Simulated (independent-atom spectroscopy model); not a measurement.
Simulated for a thin foil from relativistic binary-encounter-Bethe cross sections with tabulated yields, Coster-Kronig feeding and branching; no absorption or detector response. Only a fixed set of main lines is modelled (Kα, Kβ; from Sc Lℓ, Lη, Lα, Lβ1-4,6,15, Lγ1-3; from Gd Mα and Mβ, which are rough), and Siegbahn partners within 80 eV are merged at their weighted mean. Lines under 0.5 % are left out. Conditions: 60 keV beam, spectrum up to 40 keV.

Question: Which composition gives this spectrum?

```
energy (keV)  relative intensity
       1.037                 4.9
       1.068                 1.9
       1.188               100.0
       1.219                42.2
       1.291                 5.4
       1.792                 1.9
       1.876                0.67
       2.042                49.9
       2.124                20.5
       2.196                 3.2
       2.219                0.61
       9.876                59.0
      10.980                 8.5
      15.691                 5.2
      15.775                10.0
      17.662                 2.5
```

In this model the signal per atom, relative to the largest, is 1.00 for the peak at 1.188, 0.998 for the peak at 2.042.

A. Zr₂Ge
B. Zr₅Ge₃
C. ZrGe
D. ZrGe₂

Answer: D. Assignments: 1.037 Ge Lℓ, 1.068 Ge Lη, 1.188 Ge Lα1,2, 1.219 Ge Lβ1, 1.291 Ge Lβ3,4, 1.792 Zr Lℓ, 1.876 Zr Lη, 2.042 Zr Lα1,2, 2.124 Zr Lβ1, 2.196 Zr Lβ3,4, 2.219 Zr Lβ2,15, 9.876 Ge Kα1,2, 10.980 Ge Kβ1,3, 15.691 Zr Kα2, 15.775 Zr Kα1, 17.662 Zr Kβ1,3. Intensity over signal per atom gives Ge 100.0/1.00 ≈ 100, Zr 49.9/0.998 ≈ 50, in the ratio 2 : 1.
